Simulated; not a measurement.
SrZrO₃ (Imma): zone-centre phonons and dielectric response

Perturbation theory with PBEsol on the PBEsol cell, ground state and force constants on a 6×6×6 mesh. No spin polarisation and no zero-point or thermal motion.

It is orthorhombic, Imma (No. 74); conventional cell a = 5.796 Å, b = 8.135 Å, c = 5.814 Å, 13.70 Å³ an atom. Around Sr lie 5 O at 2.48–2.60 Å; around Zr lie 6 O at 2.09 Å; around O lie 2 Zr at 2.09 Å and 1 Sr at 2.48 Å; around O lie 2 Zr at 2.09 Å and 2 Sr at 2.60 Å.

```
Sr Zr O
1.0
    -2.89777    4.06753    2.90679
     2.89777   -4.06753    2.90679
     2.89777    4.06753   -2.90679
Sr Zr O
2 2 6
Direct
  0.23813 0.48813 0.75000
  0.76187 0.51187 0.25000
  0.50000 0.00000 0.50000
  0.00000 0.00000 0.00000
  0.66464 0.91464 0.75000
  0.33536 0.08536 0.25000
  0.20279 0.50000 0.20279
  0.79721 0.00000 0.29721
  0.20279 0.00000 0.70279
  0.79721 0.50000 0.79721
```

Optical modes without the longitudinal term:
```json
{"ω (cm⁻¹)": "73", "degeneracy": "1", "IR intensity, summed over the level ((D/Å)²/amu)": "0.00"}
{"ω (cm⁻¹)": "77", "degeneracy": "1", "IR intensity, summed over the level ((D/Å)²/amu)": "17.42"}
{"ω (cm⁻¹)": "92", "degeneracy": "1", "IR intensity, summed over the level ((D/Å)²/amu)": "0.00"}
{"ω (cm⁻¹)": "130", "degeneracy": "1", "IR intensity, summed over the level ((D/Å)²/amu)": "0.00"}
{"ω (cm⁻¹)": "140", "degeneracy": "1", "IR intensity, summed over the level ((D/Å)²/amu)": "13.51"}
{"ω (cm⁻¹)": "145", "degeneracy": "1", "IR intensity, summed over the level ((D/Å)²/amu)": "0.00"}
{"ω (cm⁻¹)": "148", "degeneracy": "1", "IR intensity, summed over the level ((D/Å)²/amu)": "0.00"}
{"ω (cm⁻¹)": "169", "degeneracy": "1", "IR intensity, summed over the level ((D/Å)²/amu)": "3.11"}
{"ω (cm⁻¹)": "185", "degeneracy": "1", "IR intensity, summed over the level ((D/Å)²/amu)": "0.19"}
{"ω (cm⁻¹)": "192", "degeneracy": "1", "IR intensity, summed over the level ((D/Å)²/amu)": "45.17"}
{"ω (cm⁻¹)": "212", "degeneracy": "1", "IR intensity, summed over the level ((D/Å)²/amu)": "43.21"}
{"ω (cm⁻¹)": "217", "degeneracy": "1", "IR intensity, summed over the level ((D/Å)²/amu)": "54.46"}
{"ω (cm⁻¹)": "217", "degeneracy": "1", "IR intensity, summed over the level ((D/Å)²/amu)": "0.00"}
{"ω (cm⁻¹)": "266", "degeneracy": "1", "IR intensity, summed over the level ((D/Å)²/amu)": "0.00"}
{"ω (cm⁻¹)": "278", "degeneracy": "1", "IR intensity, summed over the level ((D/Å)²/amu)": "0.41"}
{"ω (cm⁻¹)": "307", "degeneracy": "1", "IR intensity, summed over the level ((D/Å)²/amu)": "0.00"}
{"ω (cm⁻¹)": "321", "degeneracy": "1", "IR intensity, summed over the level ((D/Å)²/amu)": "10.55"}
{"ω (cm⁻¹)": "330", "degeneracy": "1", "IR intensity, summed over the level ((D/Å)²/amu)": "15.14"}
{"ω (cm⁻¹)": "367", "degeneracy": "1", "IR intensity, summed over the level ((D/Å)²/amu)": "0.00"}
{"ω (cm⁻¹)": "377", "degeneracy": "1", "IR intensity, summed over the level ((D/Å)²/amu)": "0.00"}
{"ω (cm⁻¹)": "407", "degeneracy": "1", "IR intensity, summed over the level ((D/Å)²/amu)": "0.00"}
{"ω (cm⁻¹)": "485", "degeneracy": "1", "IR intensity, summed over the level ((D/Å)²/amu)": "34.17"}
{"ω (cm⁻¹)": "495", "degeneracy": "1", "IR intensity, summed over the level ((D/Å)²/amu)": "41.93"}
{"ω (cm⁻¹)": "523", "degeneracy": "1", "IR intensity, summed over the level ((D/Å)²/amu)": "33.44"}
{"ω (cm⁻¹)": "544", "degeneracy": "1", "IR intensity, summed over the level ((D/Å)²/amu)": "0.00"}
{"ω (cm⁻¹)": "552", "degeneracy": "1", "IR intensity, summed over the level ((D/Å)²/amu)": "0.00"}
{"ω (cm⁻¹)": "787", "degeneracy": "1", "IR intensity, summed over the level ((D/Å)²/amu)": "0.00"}
```

All optical modes at Γ are real, from 73 to 787 cm⁻¹ without the longitudinal term; this says nothing of other wave vectors. The long-range field leaves the highest mode where it is. Of the real levels 13 are infrared active, the strongest at 217 cm⁻¹.

ε∞: 4.63, 4.66 and 4.70 along x, y and z. With the ions relaxed, ε⁰ is 68, 38 and 29 along x, y and z. Born charges, averaged over directions: Sr +2.50, Zr +5.93, O -2.81 e.

Wall time of the runs: PBE band structure (10 atoms), 8 s; PBE relaxation (10 atoms), 28 s; PBEsol relaxation (10 atoms), 36 s; PBEsol phonon run, 6.8 min. They ran on 4 threads of Arm Neoverse V2. Launch command: `dft run input.yaml --threads 4 --pin off --max-ram 6451MiB --backend cpu --events-out ev --progress --plain --runs-dir out`. The times give a sense of scale, and aren't a controlled comparison. The hosts were shared, and the program was a development build.
